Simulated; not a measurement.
# VAu4 (I4/m): a series of runs

Runs on VAu4. Level: PBEsol. Tasks: single point.

Everything below comes from runs of the program. Logs are shortened: lines on timing, memory, paths and dates and some standing lists are left out, and cuts for length are marked.

### Step 1. The crystal as given

Symmetry: I4/m, No. 87, tetragonal system. Conventional cell: a = 6.491 Å, b = 6.491 Å, c = 4.030 Å, α = 90.00°, β = 90.00°, γ = 90.00°. Au (site symmetry m) is surrounded by 9 Au at 2.83 to 2.98 Å and 3 V at 2.86 to 2.90 Å. V (site symmetry 4/m) is surrounded by 12 Au at 2.86 to 2.90 Å.

The cell is a database's computed one.

### Step 2. Single point, PBEsol, collinear spin, ferromagnetic start

File input.yaml:

```yaml
crystal:
  lattice:
    - [-3.2455251747, 3.2455251747, 2.01502802]
    - [3.2455251747, -3.2455251747, 2.01502802]
    - [3.2455251747, 3.2455251747, -2.01502802]
  atoms:
    - { symbol: Au, position: [0.20474355, 0.60341642, 0.80815997] }
    - { symbol: Au, position: [0.79525645, 0.39658358, 0.19184003] }
    - { symbol: Au, position: [0.60341642, 0.79525645, 0.39867287] }
    - { symbol: Au, position: [0.39658358, 0.20474355, 0.60132713] }
    - { symbol: V, position: [0.0, 0.0, 0.0], spin: 3.5 }
hamiltonian:
  xc: pbesol
  pseudopotentials: { kind: paw }
magnetization:
  spin_polarized: true
kpoints:
  mp_grid: { grid: [6, 6, 6] }
scf:
  occupations: { method: fermi_dirac, width: 0.05 }
output:
  forces: true
  stress: true
  eigenvalues: true
```

Potentials or basis: built-in PAW.

Started as:

```
$ dft run input.yaml --threads 2 --pin off --max-ram 5632MiB --backend cpu --events-out ev --progress --plain --runs-dir out
```

Output:

```text
Warning: where an SCF of this run starts from atoms to list the orders of its open shells, V (site 4, from 0) starts with 3.00 μB on its 3d shell, in the place of the 3.50 μB that the deck gives it: its open shells can hold no more by Hund's first rule. To start from spheres of the given moment, type scf.initial_density.shell_occupations: []
Warning: RAYON_NUM_THREADS=2 ignored (pool sized by the plan → 2); use --threads N
Engine: dft, aarch64-unknown-linux-gnu
Pseudopotentials: kind: paw
Pseudopotential: Au, paw, valence charge 19, recommended cutoff 420 eV (normal), Au.paw
Pseudopotential: V, paw, valence charge 13, recommended cutoff 420 eV (normal), V.paw
Functional definition: PBEsol
  exchange = pbesol_x
  correlation = pbesol_c
Crystal: 5 atoms, lattice volume = 84.901 Å³
Basis set: ecut = 420 eV, 1671 PW (Γ), exchange–correlation on 72×72×72 points (8 copies of the dense FFT grid, shifted against one another)
Bands: 56, of which v1, the nominal top of the filled ones, is band 45 counted from 1 (44 counted from 0)
Symmetry: 8 space group operations
Space group: I4/m (ITA 87), of the structure as read, at distance tolerance 4.4e-5 Å
Magnetic group: BNS 87.75 (UNI 735), of the structure as read, at distance tolerance 4.4e-5 Å
k-points: 36 of 216
Non-local potential: Au, projectors of the file, l = 0: 3, l = 1: 2, l = 2: 2, l = 3: 1
Non-local potential: V, projectors of the file, l = 0: 3, l = 1: 2, l = 2: 3, l = 3: 1
PAW form: soft (Blöchl's): semilocal exchange-correlation on the pseudo side does not see the compensation charge
PAW frozen core: Au, regenerated for the run's functional, and the local potential with it (the file was generated under x = pbe(κ = 0.804, μ = 0.2195149727645171), c = pbe(β = 0.06672455060314922))
PAW frozen core: V, regenerated for the run's functional, and the local potential with it (the file was generated under x = pbe(κ = 0.804, μ = 0.2195149727645171), c = pbe(β = 0.06672455060314922))
PAW one-centre angular grid: Au, 590 points (default); XC on 64 Gauss nodes
PAW one-centre angular grid: V, 590 points (default); XC on 64 Gauss nodes
Initial density: superposition of atomic densities (chi_scale 0.1, normalization cell, long waves kept (reshape's long-wave potential 0.00 eV rms))
Starting moments: Σ|m| = 3.5 μB on 1 of 5 sites
Initial wavefunctions: pseudopotential atomic-orbital guess
Functional: x = pbesol(κ = 0.804, μ = 0.12345679012345678), c = pbesol(β = 0.046)
SCF iter   1: F=—  HF=-54918.806895 eV  |F-HF|=—  |Δ(HF+E_count)|=         —  Δρ=8.97e-2 (↑8.97e-2 ↓8.61e-2)  dr2=4.59e1  dr2_m=3.69e-2  M=2.687 μB ∫|m|=3.020 μB  β_m=0.30  ethr=3.10e-3  ⟨swp⟩=5.2  Hψ=12630  notcnv=0  defer=34
Mixer restart at iter 1: flushing history
preconditioner: auto → Kerker (q_TF=auto, 2.750 Å⁻¹)  [metal: Δε(μ)=0.029 eV  Ē_g=8.202 eV  σ=0.050 eV  W_gap=0.14  n_scr=36 (ndim 8)  ℏωp=28.2 eV  f_vac=0.000  D(μ)=6.16/eV (n_scr^D=62)]
spin=Collinear: Kerker preconditioning applied to the charge; magnetization (m = ρ↑ − ρ↓) channel mixes plain (no charge-response kernel on spin).
SCF iter   2: F=—  HF=-54916.284429 eV  |F-HF|=—  |Δ(HF+E_count)|=    2.52e0  Δρ=5.27e-2 (↑4.16e-2 ↓5.27e-2)  dr2=1.52e1  dr2_m=1.20e-1  M=2.444 μB ∫|m|=2.701 μB  β_m=0.45  ethr=3.10e-3  ⟨swp⟩=2.9  Hψ=7412  notcnv=0  defer=272
SCF iter   3: F=—  HF=-54913.723886 eV  |F-HF|=—  |Δ(HF+E_count)|=    2.56e0  Δρ=1.64e-2 (↑1.64e-2 ↓1.58e-2)  dr2=1.24e0  dr2_m=7.58e-2  M=2.274 μB ∫|m|=2.492 μB  β_m=0.61  ethr=3.10e-3  ⟨swp⟩=2.9  Hψ=6956  notcnv=0  defer=268
SCF iter   4: F=—  HF=-54913.526946 eV  |F-HF|=—  |Δ(HF+E_count)|=   1.97e-1  Δρ=2.30e-2 (↑2.30e-2 ↓7.12e-3)  dr2=3.28e-1  dr2_m=1.37e-1  M=1.844 μB ∫|m|=2.092 μB  β_m=0.63  ethr=1.40e-3  ⟨swp⟩=2.2  Hψ=5371  notcnv=0  defer=245
SCF iter   5: F=—  HF=-54913.677164 eV  |F-HF|=—  |Δ(HF+E_count)|=   1.50e-1  Δρ=1.37e-2 (↑1.37e-2 ↓2.74e-3)  dr2=2.13e-1  dr2_m=4.05e-2  M=1.740 μB ∫|m|=1.976 μB  β_m=0.81  ethr=3.69e-4  ⟨swp⟩=2.1  Hψ=6931  notcnv=0  defer=242
SCF iter   6: F=—  HF=-54913.676284 eV  |F-HF|=—  |Δ(HF+E_count)|=   8.79e-4  Δρ=2.02e-3 (↑2.02e-3 ↓1.10e-3)  dr2=8.55e-3  dr2_m=3.63e-4  M=1.817 μB ∫|m|=2.052 μB  β_m=0.91  ethr=2.39e-4  ⟨swp⟩=2.6  Hψ=7589  notcnv=0  defer=242
SCF iter   7: F=—  HF=-54913.677925 eV  |F-HF|=—  |Δ(HF+E_count)|=   1.64e-3  Δρ=1.64e-3 (↑1.64e-3 ↓3.17e-4)  dr2=3.33e-3  dr2_m=6.05e-4  M=1.816 μB ∫|m|=2.052 μB  β_m=0.95  ethr=9.61e-6  ⟨swp⟩=2.2  Hψ=5984  notcnv=0  defer=224
SCF iter   8: F=—  HF=-54913.677799 eV  |F-HF|=—  |Δ(HF+E_count)|=   1.26e-4  Δρ=2.55e-4 (↑2.55e-4 ↓1.14e-4)  dr2=7.38e-5  dr2_m=2.00e-5  M=1.808 μB ∫|m|=2.043 μB  β_m=0.98  ethr=3.74e-6  ⟨swp⟩=1.9  Hψ=4178  notcnv=0  defer=226
SCF iter   9: F=—  HF=-54913.677782 eV  |F-HF|=—  |Δ(HF+E_count)|=   1.69e-5  Δρ=4.40e-5 (↑4.40e-5 ↓1.77e-5)  dr2=1.46e-6  dr2_m=3.85e-7  M=1.806 μB ∫|m|=2.041 μB  β_m=0.99  ethr=8.29e-8  ⟨swp⟩=2.0  Hψ=5348  notcnv=0  defer=226
SCF iter  10: F=—  HF=-54913.677782 eV  |F-HF|=—  |Δ(HF+E_count)|=   7.15e-8  Δρ=1.84e-5 (↑1.84e-5 ↓8.83e-6)  dr2=1.82e-7  dr2_m=1.06e-7  M=1.806 μB ∫|m|=2.041 μB  β_m=0.99  ethr=1.64e-9  ⟨swp⟩=2.0  Hψ=6696  notcnv=0  defer=226
SCF iter  11: F=—  HF=-54913.677782 eV  |F-HF|=—  |Δ(HF+E_count)|=   2.88e-8  Δρ=1.27e-5 (↑1.27e-5 ↓1.94e-6)  dr2=1.76e-7  dr2_m=3.23e-8  M=1.806 μB ∫|m|=2.041 μB  β_m=0.98  ethr=2.05e-10  ⟨swp⟩=2.0  Hψ=6397  notcnv=0  defer=226
SCF iter  12: F=—  HF=-54913.677782 eV  |F-HF|=—  |Δ(HF+E_count)|=   4.30e-9  Δρ=3.20e-6 (↑3.20e-6 ↓7.91e-7)  dr2=7.12e-9  dr2_m=2.72e-9  M=1.806 μB ∫|m|=2.041 μB  β_m=0.95  ethr=1.98e-10  ⟨swp⟩=2.0  Hψ=6980  notcnv=0  defer=226
SCF iter  13: F=-54913.677782 eV  HF=-54913.677782 eV  |F-HF|=3.20e-10  |Δ(HF+E_count)|=  8.37e-10  Δρ=5.69e-7 (↑5.69e-7 ↓1.84e-7)  dr2=4.41e-10  dr2_m=5.27e-11  M=1.806 μB ∫|m|=2.041 μB  ethr=8.00e-12  ⟨swp⟩=8.0  Hψ=14927  notcnv=0
SCF 1 converged in 13 iterations: F = -54913.677782 eV  dr2 = 4.41e-10
SCF converged after 13 iterations
Magnetization: 1.8059 μB (45.4030 up, 43.5970 down)
Absolute magnetization: 2.0527 μB (∫|ρ↑−ρ↓|, with the PAW one-centre terms)
Spin contamination: 0.1045 ħ² per cell (⟨S²⟩ above its minimum at these occupations)
Per-site moments (μB) at R_I (Å): [(-0.003484283870174166, 1.1686780592242714), (-0.0034842838701741037, 1.1686780592242714), (-0.003484283870174179, 1.1686780592242711), (-0.0034842838701740673, 1.1686780592242711), (1.7256681954913509, 1.1800688835870106)]
Free energy (F): -54913.677782 eV
Harris-Foulkes:  -54913.677782 eV  (|F-HF|=3.20e-10)
Internal energy: -54913.639619 eV  (E = F + TS)
E sigma→0 (E₀):  -54913.658701 eV
Entropy (-TS):   -0.038163 eV (-7.633 meV/atom)
Fermi energy:    19.218378 eV
--- Per-component energies (eV) ---
  E_band       = -1074.929811
  E_kinetic    = 2747.596115
  E_local      = -8045.438478  (includes V_loc(G=0)·N_el)
  E_nonlocal   = 264.187941
  E_hartree    = 3434.930569
  E_xc         = -1034.719383
  E_vxc        = -1261.820612  (∫ρ·V_xc dr)
  E_paw        = -39347.523811  (= ΣΔE_a)
  E_vpaw       = -1649.321892  (= ΣTr[D̂ρ^β])
  E_aug_tail   = 0.005980  (compensation charges beyond the density's cutoff)
  E_ewald      = -12934.066148
  E_core_change = 1.387595  (= ΣΔE_core)
  E_smearing   = -0.038163  (= −TS)
  E_closure    = 0.000000  (closes the sum)
  Σ components = -54913.677782   (vs F -54913.677782, Δ=0.00e0)
--- Forces (eV/Å), atoms counted from 1 ---
  atom   1  Au     0.02750377     0.08396758     0.00000000
  atom   2  Au    -0.02750377    -0.08396758    -0.00000000
  atom   3  Au    -0.08396758     0.02750377    -0.00000000
  atom   4  Au     0.08396758    -0.02750377     0.00000000
  atom   5  V      0.00000000    -0.00000000    -0.00000000
  max |Σ_I F_I| component: 1.39e-17 eV/Å
--- Stress (GPa, compression-positive) ---
       -6.521836       0.000001       0.000000
       -0.000001      -6.521836       0.000000
        0.000000       0.000000      -6.481774
  P = ⅓ Tr σ = -6.5085 GPa (-65.085 kbar)
--- Band table (eV; the first three rows and the last of 72) ---
  k-point 0 ↑: bands = ["-86.6167", "-86.6057", "-86.6047", "-86.6047", "-45.7951", "-38.0730", "-38.0384", "-38.0316", "-38.0316", "-38.0261", "-38.0261", "-38.0026", "-37.9872", "-37.9530", "-37.9248", "-37.9065", "-37.9065", "-19.7476", "-19.7476", "-19.7199", "9.5763", "13.1348", "13.1348", "13.3893", "13.4906", "13.6425", "13.7128", "13.7139", "13.7139", "13.9757", "13.9757", "14.3364", "14.4537", "15.0901", "15.0901", "15.7957", "15.9050", "15.9050", "15.9394", "16.7993", "16.8543", "17.0112", "18.4233", "18.7826", "19.2852", "19.2852", "20.9118", "20.9118", "21.7562", "22.2423", "26.1885", "26.4306", "26.4306", "27.1733", "27.1733", "27.7579"]
  k-point 1 ↑: bands = ["-86.6161", "-86.6069", "-86.6046", "-86.6042", "-45.7951", "-38.0723", "-38.0429", "-38.0368", "-38.0361", "-38.0263", "-38.0186", "-37.9900", "-37.9814", "-37.9540", "-37.9274", "-37.9151", "-37.9068", "-19.7479", "-19.7475", "-19.7199", "9.8223", "12.8102", "13.0590", "13.1175", "13.3851", "13.4271", "13.5592", "13.8289", "13.8994", "14.0569", "14.1582", "14.3508", "15.0017", "15.0407", "15.1893", "15.6541", "15.7450", "15.9289", "16.1329", "16.6958", "16.8581", "16.9700", "18.3143", "18.7738", "19.2395", "19.3796", "19.8234", "20.8947", "21.8462", "23.7827", "25.3750", "26.0344", "26.1734", "26.4958", "27.0244", "28.4427"]
  k-point 2 ↑: bands = ["-86.6144", "-86.6090", "-86.6044", "-86.6040", "-45.7952", "-38.0752", "-38.0508", "-38.0474", "-38.0265", "-38.0246", "-38.0042", "-37.9725", "-37.9712", "-37.9563", "-37.9367", "-37.9346", "-37.9075", "-19.7486", "-19.7473", "-19.7198", "10.5143", "12.4219", "12.7245", "12.7295", "13.0449", "13.3780", "13.4576", "13.8921", "13.8935", "14.0670", "14.4780", "14.5390", "14.8935", "15.3478", "15.4946", "15.5785", "15.7082", "15.9184", "16.2646", "16.3967", "16.9160", "16.9819", "18.3813", "18.7794", "19.1150", "19.3045", "19.5201", "20.6309", "21.8803", "23.9205", "25.2610", "25.4588", "25.6945", "26.1353", "27.2180", "28.6321"]
  k-point 35 ↓: bands = ["-86.6043", "-86.6043", "-86.6015", "-86.5990", "-44.0797", "-38.0726", "-38.0526", "-38.0257", "-38.0257", "-38.0013", "-37.9735", "-37.9604", "-37.9539", "-37.9539", "-37.9514", "-37.9514", "-37.9087", "-18.0627", "-18.0307", "-18.0307", "12.3374", "12.3620", "12.3620", "12.5801", "12.9902", "13.1380", "13.2070", "13.4672", "13.8546", "13.8546", "14.5447", "14.5447", "15.1139", "15.6390", "15.8128", "16.0305", "16.0856", "16.0856", "16.7191", "16.8606", "16.8606", "17.0936", "17.3651", "17.3651", "20.4902", "20.6746", "20.7196", "20.7196", "20.9786", "21.2176", "25.9592", "29.1033", "29.1033", "29.9945", "30.3322", "30.3322"]
```

Wall time 15 s (2 threads of Arm Neoverse V2, shared host); peak memory 0.54 GiB.

What came out:

| Quantity | Value |
| --- | --- |
| Free energy | -54913.6778 eV |
| Pressure | -6.5 GPa |
| Largest force | 0.088 eV/Å |
| Band gap on the k mesh | none (metal or under the smearing width) |
| Net moment | 1.81 μB per cell |
| Absolute moment | 2.05 μB per cell |
| Site moments | Au -0.00; V +1.73 μB |

Forces in eV/Å, atoms in the order of the input:
```
Au   0.028  0.084  0.000
Au  -0.028 -0.084  0.000
Au  -0.084  0.028  0.000
Au   0.084 -0.028  0.000
V    0.000  0.000  0.000
```

Levels at points of the mesh, in eV from the Fermi level:
Spin up:
| k point | band 43 | band 44 | band 45 | band 46 | band 47 | band 48 |
| --- | --- | --- | --- | --- | --- | --- |
| (0.00, 0.00, 0.00) | -0.80 | -0.44 | 0.07 | 0.07 | 1.69 | 1.69 |
| (0.00, 0.00, -0.50) | -0.53 | -0.38 | -0.19 | 0.20 | 0.35 | 0.86 |
| (0.00, -0.50, 0.00) | -1.64 | -1.04 | -0.33 | -0.20 | 0.09 | 0.36 |
| (-0.50, -0.50, -0.50) | -1.87 | -1.87 | 0.08 | 0.27 | 0.27 | 0.29 |
Spin down:
```tsv
k point	band 40	band 41	band 42	band 43	band 44	band 45	band 46	band 47	band 48	band 49
(0.00, 0.00, 0.00)	-2.36	-2.20	-1.91	0.39	1.21	1.21	1.24	1.76	1.76	3.40
(0.00, 0.00, -0.50)	-2.69	-2.48	-2.31	0.56	0.81	0.96	1.06	1.49	1.60	3.21
(0.00, -0.50, 0.00)	-2.62	-2.54	-1.80	-1.02	-0.95	0.91	1.10	1.31	1.54	1.80
(-0.50, -0.50, -0.50)	-2.36	-2.36	-2.12	-1.85	-1.85	1.27	1.46	1.50	1.50	1.76
```

Caveat: the PAW data sets come from PBE, with cores solved anew for the run's functional, which leaves a small shift of forces and pressure. The run has no spin-orbit coupling, so splittings on Au are missing.

### Step 3. Single point, PBEsol, collinear spin, ferromagnetic start

input.yaml is that of step 2.

Potentials or basis: built-in PAW.

Started as:

```
$ dft run input.yaml --threads 2 --pin off --max-ram 5632MiB --backend cpu --events-out ev --progress --plain --runs-dir out
```

Output:

```text
Warning: where an SCF of this run starts from atoms to list the orders of its open shells, V (site 4, from 0) starts with 3.00 μB on its 3d shell, in the place of the 3.50 μB that the deck gives it: its open shells can hold no more by Hund's first rule. To start from spheres of the given moment, type scf.initial_density.shell_occupations: []
Warning: RAYON_NUM_THREADS=2 ignored (pool sized by the plan → 2); use --threads N
[... 7 set-up lines as earlier in the session ...]
Crystal: 5 atoms, lattice volume = 84.901 Å³
Basis set: ecut = 420 eV, 1671 PW (Γ), exchange–correlation on 72×72×72 points (8 copies of the dense FFT grid, shifted against one another)
Bands: 56, of which v1, the nominal top of the filled ones, is band 45 counted from 1 (44 counted from 0)
[... 2 set-up lines as earlier in the session ...]
Magnetic group: BNS 87.75 (UNI 735), of the structure as read, at distance tolerance 4.4e-5 Å
k-points: 36 of 216
[... 4 set-up lines as earlier in the session ...]
[... 38 lines left out ...]
  E_kinetic    = 2747.596115
  E_local      = -8045.438478  (includes V_loc(G=0)·N_el)
  E_nonlocal   = 264.187941
  E_hartree    = 3434.930569
  E_xc         = -1034.719383
  E_vxc        = -1261.820612  (∫ρ·V_xc dr)
  E_paw        = -39347.523811  (= ΣΔE_a)
  E_vpaw       = -1649.321892  (= ΣTr[D̂ρ^β])
  E_aug_tail   = 0.005980  (compensation charges beyond the density's cutoff)
  E_ewald      = -12934.066148
  E_core_change = 1.387595  (= ΣΔE_core)
  E_smearing   = -0.038163  (= −TS)
  E_closure    = 0.000000  (closes the sum)
  Σ components = -54913.677782   (vs F -54913.677782, Δ=0.00e0)
--- Forces (eV/Å), atoms counted from 1 ---
  atom   1  Au     0.02750377     0.08396758     0.00000000
  atom   2  Au    -0.02750377    -0.08396758    -0.00000000
  atom   3  Au    -0.08396758     0.02750377    -0.00000000
  atom   4  Au     0.08396758    -0.02750377     0.00000000
  atom   5  V      0.00000000    -0.00000000    -0.00000000
  max |Σ_I F_I| component: 1.39e-17 eV/Å
--- Stress (GPa, compression-positive) ---
       -6.521836       0.000001       0.000000
       -0.000001      -6.521836       0.000000
        0.000000       0.000000      -6.481774
  P = ⅓ Tr σ = -6.5085 GPa (-65.085 kbar)
--- Band table (eV; the first three rows and the last of 72) ---
  k-point 0 ↑: bands = ["-86.6167", "-86.6057", "-86.6047", "-86.6047", "-45.7951", "-38.0730", "-38.0384", "-38.0316", "-38.0316", "-38.0261", "-38.0261", "-38.0026", "-37.9872", "-37.9530", "-37.9248", "-37.9065", "-37.9065", "-19.7476", "-19.7476", "-19.7199", "9.5763", "13.1348", "13.1348", "13.3893", "13.4906", "13.6425", "13.7128", "13.7139", "13.7139", "13.9757", "13.9757", "14.3364", "14.4537", "15.0901", "15.0901", "15.7957", "15.9050", "15.9050", "15.9394", "16.7993", "16.8543", "17.0112", "18.4233", "18.7826", "19.2852", "19.2852", "20.9118", "20.9118", "21.7562", "22.2423", "26.1885", "26.4306", "26.4306", "27.1733", "27.1733", "27.7579"]
  k-point 1 ↑: bands = ["-86.6161", "-86.6069", "-86.6046", "-86.6042", "-45.7951", "-38.0723", "-38.0429", "-38.0368", "-38.0361", "-38.0263", "-38.0186", "-37.9900", "-37.9814", "-37.9540", "-37.9274", "-37.9151", "-37.9068", "-19.7479", "-19.7475", "-19.7199", "9.8223", "12.8102", "13.0590", "13.1175", "13.3851", "13.4271", "13.5592", "13.8289", "13.8994", "14.0569", "14.1582", "14.3508", "15.0017", "15.0407", "15.1893", "15.6541", "15.7450", "15.9289", "16.1329", "16.6958", "16.8581", "16.9700", "18.3143", "18.7738", "19.2395", "19.3796", "19.8234", "20.8947", "21.8462", "23.7827", "25.3750", "26.0344", "26.1734", "26.4958", "27.0244", "28.4427"]
  k-point 2 ↑: bands = ["-86.6144", "-86.6090", "-86.6044", "-86.6040", "-45.7952", "-38.0752", "-38.0508", "-38.0474", "-38.0265", "-38.0246", "-38.0042", "-37.9725", "-37.9712", "-37.9563", "-37.9367", "-37.9346", "-37.9075", "-19.7486", "-19.7473", "-19.7198", "10.5143", "12.4219", "12.7245", "12.7295", "13.0449", "13.3780", "13.4576", "13.8921", "13.8935", "14.0670", "14.4780", "14.5390", "14.8935", "15.3478", "15.4946", "15.5785", "15.7082", "15.9184", "16.2646", "16.3967", "16.9160", "16.9819", "18.3813", "18.7794", "19.1150", "19.3045", "19.5201", "20.6309", "21.8803", "23.9205", "25.2610", "25.4588", "25.6945", "26.1353", "27.2180", "28.6321"]
  k-point 35 ↓: bands = ["-86.6043", "-86.6043", "-86.6015", "-86.5990", "-44.0797", "-38.0726", "-38.0526", "-38.0257", "-38.0257", "-38.0013", "-37.9735", "-37.9604", "-37.9539", "-37.9539", "-37.9514", "-37.9514", "-37.9087", "-18.0627", "-18.0307", "-18.0307", "12.3374", "12.3620", "12.3620", "12.5801", "12.9902", "13.1380", "13.2070", "13.4672", "13.8546", "13.8546", "14.5447", "14.5447", "15.1139", "15.6390", "15.8128", "16.0305", "16.0856", "16.0856", "16.7191", "16.8606", "16.8606", "17.0936", "17.3651", "17.3651", "20.4902", "20.6746", "20.7196", "20.7196", "20.9786", "21.2176", "25.9592", "29.1033", "29.1033", "29.9945", "30.3322", "30.3322"]
```

It took 15 s on 2 threads of Arm Neoverse V2, shared host; peak memory 0.55 GiB.

Results:

- Free energy: -54913.6778 eV
- Pressure: -6.5 GPa
- Largest force: 0.088 eV/Å
- Band gap on the k mesh: none (metal or under the smearing width)
- Net moment: 1.81 μB per cell
- Absolute moment: 2.05 μB per cell
- Site moments: Au -0.00; V +1.73 μB

Forces on the atoms (eV/Å):
```
Au   0.028  0.084  0.000
Au  -0.028 -0.084  0.000
Au  -0.084  0.028  0.000
Au   0.084 -0.028  0.000
V    0.000  0.000  0.000
```

Caveat: the PAW data sets come from PBE, with cores solved anew for the run's functional, which leaves a small shift of forces and pressure.
